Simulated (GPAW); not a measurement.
Runs of GPAW 26.7.0 on GaP. It takes space group P6_3mc (No. 186, hexagonal). Conventional cell: a = 3.842 Å, b = 3.842 Å, c = 6.333 Å, α = 90.00°, β = 90.00°, γ = 120.00°. Around Ga (site symmetry 3m) lie 4 P at 2.36 to 2.37 Å. P (site symmetry 3m) has 4 Ga at 2.36 to 2.37 Å as nearest neighbours. Measurements of this composition are mostly on another form, of space group No. 216.

```tsv
task	level	potentials or basis	spin	k mesh	cutoff (eV)	maxiter	band path	band points	spin axis theta (degrees)	spin axis phi (degrees)	other keys	gap on the mesh (eV)	pressure (GPa)	largest force (eV/Å)
band structure	mBEEF	GPAW PAW data sets (gpaw-data 1.2.1), pw	SOC, no magnetisation	6 × 6 × 3	600	150	GMKGALHA,LM,KH	100	0	0	-	(b)	1.8	-
band structure	rSCAN	GPAW PAW data sets (gpaw-data 1.2.1), pw	SOC, no magnetisation	6 × 6 × 3	600	150	GMKGALHA,LM,KH	100	90	0	-	1.74	(c)	0.01
band structure	vdW-DF2	GPAW PAW data sets (gpaw-data 1.2.1), pw	SOC, no magnetisation	6 × 6 × 3	600	150	GMKGALHA,LM,KH	60	0	0	-	1.43	-	0.04
single point	LDA	the program's PAW data sets (release 1.2.1) made for this functional, pw	off	7 × 7 × 4	500	80	-	-	-	-	-	1.25	-0.8	-
band structure	vdW-DF	GPAW PAW data sets (gpaw-data 1.2.1), pw	SOC, no magnetisation	6 × 6 × 3	600	150	GMKGALHA,LM,KH	100	0	0	-	1.51	-	0.03
one-shot levels on a semilocal density	r2SCAN	GPAW PAW data sets (gpaw-data 1.2.1), pw	off	5 × 5 × 3	450	80	-	-	-	-	several, not listed	(a)	-	-
band structure	optPBE-vdW	GPAW PAW data sets (gpaw-data 1.2.1), pw	SOC, no magnetisation	6 × 6 × 3	600	150	GMKGALHA,LM,KH	80	54.7	45	-	1.44	-	0.03
band structure	LDA	PAW data sets generated in the run's folder for this functional, pw	off	6 × 6 × 3	600	150	GMKGALHA,LM,KH	80	-	-	-	1.24	-0.8	-
```

Alike in all rows: cell as given; smearing fermi-dirac 0.05 eV.

Problem. Fill in the values left out.

Solution. (a) 1.78; (b) 1.90; (c) 1.5.

Caveats: the PAW data sets were made with another functional, which shifts forces and pressure a little (some runs); spin-orbit coupling was added after a scalar SCF, so levels and gaps hold it while energy, forces, pressure and moments don't (some runs); this program's spin-orbit splittings come out too wide for heavy elements (some runs); an odd mesh through Γ misses points on the zone boundary, where band edges often lie (some runs); the cutoff is short for stress and forces, so pressures can be off by a GPa or more (some runs); energy and the plain gap are those of the semilocal run (some runs).

A k mesh can miss the band edges, and rows without SOC leave out spin-orbit coupling on Ga.

Runs at the PBE level aren't shown here.

Timing: 8 timed runs behind this (inputs of 4 atoms) took 13 s to 5.1 min of wall time each (median 89 s), on one thread of Arm Neoverse V1 or Arm Neoverse V2. Among them: LDA single point, 13 s; vdW-DF2 band structure, 65 s; LDA band structure, 80 s; vdW-DF band structure, 97 s; rSCAN band structure, 5 min; mBEEF band structure, 5.1 min. The times give a sense of scale, and aren't a controlled comparison. The hosts were shared with other jobs, which can slow a run.
